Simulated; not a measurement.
# GaN (Fm-3m): reference runs

Reference runs on GaN: the cell as given and a disturbed copy.

All numbers are computed with an electronic-structure code; they aren't measurements. Logs are shortened: lines on timing, memory, paths and dates and some standing lists are left out, and cuts for length are marked.

**1. The crystal as given**

The structure is cubic, space group Fm-3m (No. 225). Conventional cell: a = 4.270 Å, b = 4.270 Å, c = 4.270 Å, α = 90.00°, β = 90.00°, γ = 90.00°. Around Ga (site symmetry m-3m) lie 6 N at 2.14 Å. N (site symmetry m-3m) is surrounded by 6 Ga at 2.14 Å.

Measurements of this composition are mostly on another form, of space group No. 186.

**2. Single point, PBE**

File input.yaml:

```yaml
crystal:
  lattice:
    - [0.0, 2.135235, 2.135235]
    - [2.135235, 0.0, 2.135235]
    - [2.135235, 2.135235, 0.0]
  atoms:
    - { symbol: Ga, position: [0.0, 0.0, 0.0] }
    - { symbol: "N", position: [0.5, 0.5, 0.5] }
kpoints:
  mp_grid: { grid: [11, 11, 11] }
scf:
  occupations: { method: fermi_dirac, width: 0.05 }
hamiltonian:
  xc: pbe
  pseudopotentials: { kind: all_electron, lapw: { basis_error: 0.001 } }
output:
  forces: true
  stress: true
  eigenvalues: true
  populations: true
```

Potentials or basis: all-electron LAPW, scalar-relativistic.

Command:

```
$ dft run input.yaml --threads 1 --pin off --max-ram 3072MiB --backend cpu --events-out ev --progress --plain --runs-dir out
```

Log:

```text
Warning: RAYON_NUM_THREADS=1 ignored (pool sized by the plan → 1); use --threads N
Ga: projections on atomic orbitals take those of the free atom 1s2 2s2 2p6 3s2 3p6 3d10 4s2 4p1, of charge +0.00 (hamiltonian.pseudopotentials.projection_atoms)
N: projections on atomic orbitals take those of the free atom 1s2 2s2 2p3, of charge +0.00 (hamiltonian.pseudopotentials.projection_atoms)
LAPW: plane waves up to 9.546 Å⁻¹, error target 1.0e-3 eV per atom; small_component_spin mean_spin; N in spheres of 0.948 Å, 7 of its electrons in bands, Dirac shells []; Ga in spheres of 1.187 Å, 21 of its electrons in bands, Dirac shells [] (how accurate: hamiltonian.pseudopotentials.lapw.basis_error, Limitations)
Engine: dft, x86_64-unknown-linux-gnu
Pseudopotentials: kind: all_electron
Pseudopotential: Ga, LAPW, valence charge 21, lapw/all_electron/scalar/gaussian/Ga, Koelling and Harmon's equation, gaussian nucleus
Pseudopotential: N, LAPW, valence charge 7, lapw/all_electron/scalar/gaussian/N, Koelling and Harmon's equation, gaussian nucleus
Functional definition: PBE
  parameter kappa = 0.804
  parameter beta = 0.06672455060314922
  exchange = pbe_x(kappa = kappa, mu = beta*pi^2/3)
  correlation = pbe_c(beta = beta)
Crystal: 2 atoms, lattice volume = 19.470 Å³
Basis set: ecut = 347.15642038293305 eV, 283 PW (Γ), exchange–correlation at level 2
Bands: 18, of which v1, the nominal top of the filled ones, is band 14 counted from 1 (13 counted from 0)
Symmetry: 48 space group operations
Space group: Fm-3m (ITA 225), of the structure as read, at distance tolerance 2.7e-5 Å
k-points: 56 of 1331
Non-local potential: Ga, projectors of the file, none
Non-local potential: N, projectors of the file, none
Initial density: superposition of atomic densities (chi_scale 0.1, normalization cell, long waves kept (reshape's long-wave potential 0.00 eV rms))
Initial wavefunctions: plane waves of lowest kinetic energy (no species holds an atomic orbital)
Functional: x = pbe(κ = 0.804, μ = 0.2195149727645171), c = pbe(β = 0.06672455060314922)
iter 1 solved again at ethr=1.40e-2 eV; its pass at ethr=1.00e-1 eV (dr2=3.92e0 eV) is discarded
SCF iter   1: F=—  HF=-54391.692878 eV  |F-HF|=—  |Δ(HF+E_count)|=         —  Δρ=1.31e-1  dr2=3.92e0  ethr=1.40e-2  ⟨swp⟩=2.0  Hψ=6486  notcnv=0
preconditioner: auto → none  [insulator: Δε(μ)=3.053 eV  Ē_g=18.267 eV  σ=0.050 eV  W_gap=1.00  n_scr=8 (ndim 8)  ℏωp=35.7 eV  f_vac=0.000  D(μ)=0.00/eV (n_scr^D=0)  ε∞_Penn≈4.8]
iter 2 solved again at ethr=1.23e-3 eV; its pass at ethr=1.40e-2 eV (dr2=3.46e-1 eV) is discarded
SCF iter   2: F=—  HF=-54390.338477 eV  |F-HF|=—  |Δ(HF+E_count)|=    1.35e0  Δρ=4.50e-2  dr2=3.46e-1  ethr=1.23e-3  ⟨swp⟩=2.0  Hψ=5328  notcnv=0
SCF iter   3: F=—  HF=-54389.925700 eV  |F-HF|=—  |Δ(HF+E_count)|=   4.13e-1  Δρ=1.39e-2  dr2=3.59e-2  ethr=1.23e-3  ⟨swp⟩=3.0  Hψ=3236  notcnv=0
SCF iter   4: F=—  HF=-54389.922468 eV  |F-HF|=—  |Δ(HF+E_count)|=         —  Δρ=2.84e-3  dr2=1.42e-3  ethr=1.28e-4  ⟨swp⟩=2.0  Hψ=3054  notcnv=0
the basis was enlarged: its passes take 106.8 KiB over the memory plan, 1 of 1 planned eigensolver slots
SCF iter   5: F=—  HF=-54389.919539 eV  |F-HF|=—  |Δ(HF+E_count)|=   2.93e-3  Δρ=5.41e-4  dr2=5.05e-5  ethr=5.07e-6  ⟨swp⟩=2.0  Hψ=2835  notcnv=0
SCF iter   6: F=—  HF=-54389.919490 eV  |F-HF|=—  |Δ(HF+E_count)|=   4.92e-5  Δρ=3.31e-4  dr2=1.86e-5  ethr=1.80e-7  ⟨swp⟩=2.0  Hψ=2835  notcnv=0
SCF iter   7: F=—  HF=-54389.919487 eV  |F-HF|=—  |Δ(HF+E_count)|=   2.99e-6  Δρ=8.13e-5  dr2=1.17e-6  ethr=6.63e-8  ⟨swp⟩=2.0  Hψ=2835  notcnv=0
SCF iter   8: F=-54389.919487 eV  HF=-54389.919487 eV  |F-HF|=4.66e-9  |Δ(HF+E_count)|=   1.90e-7  Δρ=9.98e-6  dr2=1.82e-8  ethr=4.18e-9  ⟨swp⟩=2.0  Hψ=2835  notcnv=0
SCF 1 converged in 8 iterations: F = -54389.919487 eV  dr2 = 1.82e-8
SCF converged after 8 iterations
Free energy (F): -54389.919487 eV
Harris-Foulkes:  -54389.919487 eV  (|F-HF|=4.66e-9)
Internal energy: -54389.919435 eV  (E = F + TS)
E sigma→0 (E₀):  -54389.919461 eV
Entropy (-TS):   -0.000052 eV (-0.026 meV/atom)
Fermi energy:    15.029335 eV
--- Per-component energies (eV) ---
  E_band       = -1375.097495
  E_kinetic    = 55425.390754
  E_xc         = -2248.852403
  E_electrostatic = -107566.457786  (all electrons and nuclei)
  E_smearing   = -0.000052  (= −TS)
  E_closure    = 0.000000  (closes the sum)
  E_atoms      = -54378.687074  (free atoms, spherical and without spin; not in F)
  Σ components = -54389.919487   (vs F -54389.919487, Δ=0.00e0)
  Basis errors (estimates in eV, not in F): energy 3.6e-4 per atom: plane waves 3.2e-4 (1.8e-4 summed), levels above the bands 5.2e-112, relativity 2.5e-8, radial functions 3.8e-5, core shells 8.4e-12; eigenvalues (radial functions only) 1.5e-5; not estimated: angular momenta, meshes, grids; target (lapw.basis_error) 1.0e-3; muffin-tin radii N 0.948 Å, Ga 1.187 Å
--- Forces (eV/Å), atoms counted from 1 ---
  atom   1  Ga    -0.00000000    -0.00000000    -0.00000000
  atom   2  N      0.00000000    -0.00000000    -0.00000000
  max |Σ_I F_I| component: 1.64e-30 eV/Å
--- Stress (GPa, compression-positive) ---
       -0.305891       0.000000       0.000000
        0.000000      -0.305891       0.000000
        0.000000       0.000000      -0.305891
  P = ⅓ Tr σ = -0.3059 GPa (-3.059 kbar)
--- Band table (eV; the first three rows and the last of 56) ---
  k-point 0: bands = ["-360.6330", "-128.1333", "-78.8776", "-78.8776", "-78.8776", "-2.2837", "0.6354", "0.6354", "0.6354", "0.7241", "0.7241", "14.2294", "14.2294", "14.2294", "16.6059", "29.1424", "29.1424", "29.1424"]
  k-point 1: bands = ["-360.6330", "-128.1333", "-78.8778", "-78.8776", "-78.8776", "-2.1279", "0.6301", "0.6434", "0.6434", "0.7143", "0.7143", "13.1798", "14.2450", "14.2450", "17.4838", "27.0289", "28.4544", "28.4544"]
  k-point 2: bands = ["-360.6330", "-128.1333", "-78.8785", "-78.8777", "-78.8777", "-1.6739", "0.6163", "0.6337", "0.6337", "0.7194", "0.7194", "11.3846", "14.2932", "14.2932", "18.7041", "25.0517", "26.9103", "26.9103"]
  k-point 55: bands = ["-360.6330", "-128.1331", "-78.8798", "-78.8796", "-78.8788", "-0.6108", "0.6106", "0.6663", "0.6748", "0.8848", "3.3131", "9.2516", "9.3395", "10.9187", "19.4594", "23.8482", "25.0718", "25.2002"]
--- Löwdin populations: 2 sites ---
  site symbol       q [e]
     0     Ga     30.1686
     1      N      7.7934
  spilling = 0.001000 (of n_electrons = 38.000000)
```

Wall time 4.8 s (1 thread of Intel Xeon 6975P-C (Granite Rapids), shared host); peak memory 0.35 GiB.

What came out:

| Quantity | Value |
| --- | --- |
| Free energy | -54389.9195 eV |
| Pressure | -0.3 GPa |
| Band gap on the k mesh | 0.55 eV, indirect (least direct gap 2.38 eV) |
| Loewdin charges | Ga +0.83; N -0.79 e |

Levels at points of the mesh, in eV from the valence-band top:
| k point | band 11 | band 12 | band 13 | band 14 | band 15 | band 16 | band 17 | band 18 |
| --- | --- | --- | --- | --- | --- | --- | --- | --- |
| (0.00, 0.00, 0.00) | -13.99 | -0.49 | -0.49 | -0.49 | 1.89 | 14.43 | 14.43 | 14.43 |

Caveat: an odd mesh through Γ misses points on the zone boundary, where band edges often lie.

**3. Single point, PBE (atoms moved at random, drawn with an rms of 0.05 Å)**

Changes to input.yaml since step 2:

```diff
@@ -6,4 +6,4 @@
   atoms:
-    - { symbol: Ga, position: [0.0, 0.0, 0.0] }
-    - { symbol: "N", position: [0.5, 0.5, 0.5] }
+    - { symbol: Ga, position: [-0.009117, 0.012703, 0.000456] }
+    - { symbol: "N", position: [0.503965, 0.476921, 0.506192] }
 kpoints:
```

Potentials or basis: all-electron LAPW, scalar-relativistic.

Command:

```
$ dft run input.yaml --threads 1 --pin off --max-ram 3072MiB --backend cpu --events-out ev --progress --plain --runs-dir out
```

Wall time 72 s (1 thread of Intel Xeon 6975P-C (Granite Rapids), shared host); peak memory 1 GiB.

It converged, with:

```
Free energy            : -54389.9121 eV
Pressure               : 0.5 GPa
Largest force          : 0.167 eV/Å
Band gap on the k mesh : 0.57 eV, indirect (least direct gap 2.35 eV)
Loewdin charges        : Ga +0.83; N -0.79 e
```

Forces in eV/Å, atoms in the order of the input:
```
Ga  -0.123  0.070 -0.087
N    0.123 -0.070  0.087
```

Stress tensor (GPa, compression positive):
```
 1.15 -0.04  0.04
-0.04  0.09 -0.03
 0.04 -0.03  0.40
```

Levels at points of the mesh, in eV from the valence-band top:
```csv
k point,band 10,band 11,band 12,band 13,band 14,band 15,band 16,band 17,band 18
"(0.00, 0.00, 0.00)",-13.99,-13.98,-0.49,-0.48,-0.45,1.89,14.15,14.30,14.39
```

Caveat: an odd mesh through Γ misses points on the zone boundary, where band edges often lie.
